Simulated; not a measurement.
**CrClO**

Computed with an electronic-structure code (plane waves, PAW, 500 eV cutoff): r²SCAN, scalar-relativistic, collinear spin, 10×8×4 k-mesh, Gaussian smearing of 0.05 eV; PAW files: the program's generated set soft_2.

```yaml
crystal:
  lattice:
    - [3.19234, 0.00000, 0.00000]
    - [0.00000, 3.86052, 0.00000]
    - [0.00000, 0.00000, 8.02965]
  atoms:
    - { symbol: Cl, position: [0.00000, 0.50000, 0.68451] }
    - { symbol: Cl, position: [0.50000, 0.00000, 0.31549] }
    - { symbol: Cr, position: [0.00000, 0.00000, 0.10468] }
    - { symbol: Cr, position: [0.50000, 0.50000, 0.89532] }
    - { symbol: O, position: [0.50000, 0.00000, 0.94872] }
    - { symbol: O, position: [0.00000, 0.50000, 0.05128] }
```

The chain of runs began from a structure of the Materials Project database, expanded in volume; all values here are this work's own. Such entries can be computed or ordered models and not known phases.

Magnetic state: ferromagnetic, site spin moments Cr 2.45 μB.

Cell and atoms are those of this level's equilibrium.

The cell has space group Pmmn (read at 0.01 Å). In it the stress is -0.02, 0.01, -0.01, 0.00, 0.00, 0.00 GPa and the largest force component 0.003 eV/Å. Each change below starts from this cell, without further relaxation. Stress is in GPa, positive in compression, in the order xx, yy, zz, yz, xz, xy; energies are counted from the cell above.

Task: One atom was moved along a Cartesian axis, and these forces appeared. Which atom, and about how far?
```tsv
atom	Fx (eV/Å)	Fy	Fz
Cl1	0.000	-0.066	0.011
Cl2	0.000	0.021	0.007
Cr3	0.000	1.124	0.130
Cr4	0.000	0.370	0.006
O5	0.000	0.661	-0.032
O6	0.000	-2.111	-0.122
```

Result: Atom 6 (O) is moved by 0.12 Å along y; the energy changes by 123.2 meV per cell.

Task: What stress follows from an engineering strain of 2 % in yz, atoms carried along?

Result: -0.01, 0.03, 0.00, -0.85, 0.00, 0.00 GPa; the energy changes by 5.2 meV per cell.
```tsv
atom	Fx (eV/Å)	Fy	Fz
Cl1	0.000	0.031	0.001
Cl2	0.000	-0.031	-0.001
Cr3	0.000	-0.171	0.007
Cr4	0.000	0.171	-0.007
O5	0.000	0.057	0.001
O6	0.000	-0.057	-0.001
```
The change of the stress over the strain gives a clamped-atom stiffness of about 42 GPa for this component.
In a harmonic crystal the energy would rise by V(½Cε² − σ₀ε), with σ₀ the stress of the unstrained cell, = 5.2 meV, which matches.

Task: All atoms and the cell are disturbed at random:
```xyz
6
Lattice="3.2227 -0.0263 -0.0238 -0.0318 3.8945 -0.0541 -0.0598 -0.1126 8.0163" Properties=species:S:1:pos:R:3 pbc="T T T"
Cl   -0.0364    1.8164    5.4366
Cl    1.6078   -0.0218    2.5089
Cr    0.0058    0.0203    0.8512
Cr    1.5234    1.8047    7.1859
O     1.5148   -0.1312    7.5862
O    -0.0084    1.9763    0.3633
```
Give the energy change, the stress and the forces.

Result: 90.8 meV per cell; stress -2.10, -1.95, -0.94, -0.07, 0.82, 1.01 GPa. The gap on the mesh goes from 1.57 eV to 1.59 eV. Spin moments: Cr 2.47, 2.44 μB.
```tsv
atom	Fx (eV/Å)	Fy	Fz
Cl1	-0.273	-0.037	0.580
Cl2	0.104	0.070	0.084
Cr3	-0.188	-0.067	-0.460
Cr4	0.149	0.204	-1.273
O5	0.331	0.151	0.442
O6	-0.121	-0.321	0.627
```

Kohn–Sham gaps of semilocal functionals lie under measured ones, often by a third or more. The run wasn't fully tested for a lower electronic state. Site moments are of spin, integrated over atomic spheres. The structure is built of weakly bound layers, and this functional has no dispersion term, so their spacing and all that hangs on it (volume, the soft elastic constants, low modes, dielectric constants) are poorly given. The moments were started parallel, and the real magnetic order may be another.

The response to the oxygen displacement is carried mainly by the Cr-O framework. Oxygen 6 bridges two images of Cr3 almost along y, so the move shortens one bond and stretches the other, and Cr3 takes up the largest reaction force, 1.124 eV/Å. Cr4, whose bonds to this oxygen lie across the motion, feels much less, and chlorine, on the outer faces of the layer, hardly any.

The yz stiffness of 42 GPa shouldn't be read as resistance to layers sliding. Carrying the atoms along shears the strong bonds within each layer as well; the forces left on Cr and O show that internal relaxation would lower the value, probably by a lot, as the strain moved into the gap between layers.

The moments fit Cr(III) with a half-filled t2g shell, the part missing from the formal three unpaired electrons lying outside the spheres or in covalent mixing with the ligands. That this shell stays intact probably explains why gap and moments barely change in the randomly distorted cell.

Run times: 4 timed runs behind this (inputs of 6 atoms) took 45 s to 2.7 min of wall time each, on 4 threads of Arm Neoverse V1 or Arm Neoverse V2. Launch command: `dft run input.yaml --threads 4 --pin off --max-ram 7168MiB --backend cpu --events-out ev --progress --plain --runs-dir out`. The hosts were shared with other jobs. The program was a development build.
